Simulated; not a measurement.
Runs of the program on TiNi. It takes space group P4/mmm (No. 123, tetragonal). Conventional cell: a = 2.736 Å, b = 2.736 Å, c = 3.581 Å, α = 90.00°, β = 90.00°, γ = 90.00°. Ni (site symmetry 4/mmm) is surrounded by 8 Ti at 2.64 Å and 4 Ni at 2.74 Å. Ti (site symmetry 4/mmm) is surrounded by 8 Ni at 2.64 Å and 4 Ti at 2.74 Å. The cell comes from a database or a generator and needn't be the stable form of this composition.

```csv
task,level,spin,U,cutoff (eV),basis error allowed,gap on the mesh (eV),pressure (GPa),moment (μB)
density of states,PBEsol+U,"collinear, ferromagnetic start","Ni d U = 2 eV, Ti d U = 2 eV",269,0.001 eV/atom,none,-1.7,(a)
band structure,LDA,"collinear, ferromagnetic start",-,268,0.001 eV/atom,-,(b),0.00
single point,PBEsol,off,-,269,0.001 eV/atom,none,-6.3,-
band structure,r2SCAN,"collinear, ferromagnetic start",-,269,0.001 eV/atom,-,-2.7,0.54
```

Alike in all rows: potentials or basis all-electron LAPW, scalar-relativistic; cell as given; k mesh 10 × 10 × 8; smearing fermi-dirac 0.05 eV.

**Question.** Fill in the values left out.

**Answer.** (a) 0.92; (b) -11.9.

Caveats: the magnetic state may not be the lowest (some runs); U is the effective U less J, on atomic orbitals that reach past the spheres (some runs); the U is typed as a test and isn't derived for this compound (some runs).

A k mesh can miss the band edges.

A gap of «none» marks a metal or a gap under the smearing width.

Not every run made on this cell is shown here.

Cost: 4 timed runs behind this (inputs of 2 atoms) took 4.2 to 51 s of wall time each, on 2 threads of AMD EPYC 9R45 (Zen 5) or Arm Neoverse V1. Among them: PBEsol single point, 4.2 s; LDA band structure, 30 s; r2SCAN band structure, 51 s. This isn't a like-for-like benchmark. The hosts were shared, so the times are rough. The program was a development build.
